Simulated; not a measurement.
A surface is cut from this relaxed crystal of BaTiO₃:

```
CELL_PARAMETERS angstrom
3.97239 0.00000 0.00000
0.00000 2.89056 2.91590
0.00000 -2.89056 2.91590
ATOMIC_POSITIONS crystal
Ba 0.00000 0.01160 0.01160
Ti 0.50000 0.52781 0.52781
O 0.00000 0.48729 0.48729
O 0.50000 0.49316 0.97637
O 0.50000 0.97637 0.49316
```

Miller indices refer to the conventional cell of Amm2 (No. 38), a = 3.972 Å, b = 5.781 Å, c = 5.832 Å, α = 90.00°, β = 90.00°, γ = 90.00°. The bulk's gap is 2.39 eV.

These are results of DFT PBE, scalar-relativistic, plane waves, PAW, not measurements. Cutoff 420 eV, Gaussian smearing of 0.05 eV, no spin polarisation. A dipole correction acts along the normal.

The slab isn't stoichiometric, so its surface energy depends on the chemical potentials; it is given with the excess atoms taken from the element's standard state, a limit at which the compound may itself be unstable, so the figure can be too low. This cut of an insulator is polar or leaves open shells, so the slab is metallic here; real surfaces compensate by reconstruction or adsorbates. The slab's middle planes relax by over 3 % too, so it holds no bulk-like region.

A relaxed slab with low-index faces, about a nanometre thick, has these properties:

```
Surface energy with the excess atoms taken from the elements : 1.79 J/m²
Gap of the slab on the mesh                                  : none (metal or semimetal)
Work function                                                : 7.19 eV
```

Q: Which low-index plane was cut, and which atoms end it?

A: The (010) plane, with O in the top plane and O in the bottom one as cut, before relaxation. The planes from bottom to top: O2, BaTiO, O2, BaTiO, O2, BaTiO, O2.

Spin-orbit coupling is left out, which matters for the bands of heavy elements. Spin polarisation was left out, and a magnetic state may lie lower.

Timing: 6 of the runs behind this took 3.5 s to 1.9 min of wall time each (median 30 s), on 1 to 4 threads of AMD EPYC 9R45 (Zen 5), where recorded. For example: PBE single point (17 atoms), 21 s on 2 threads; PBE cell relaxation (5 atoms), 48 s on 2 threads; PBE relaxation (17 atoms), 1.9 min on 2 threads. Launch command of the longest: `dft run input.yaml --threads 2 --pin off --max-ram 5120MiB --backend cpu --events-out ev --progress --plain --runs-dir out`. The times give a sense of scale, and aren't a controlled comparison. Some hosts were shared with other jobs. The program was a development build.
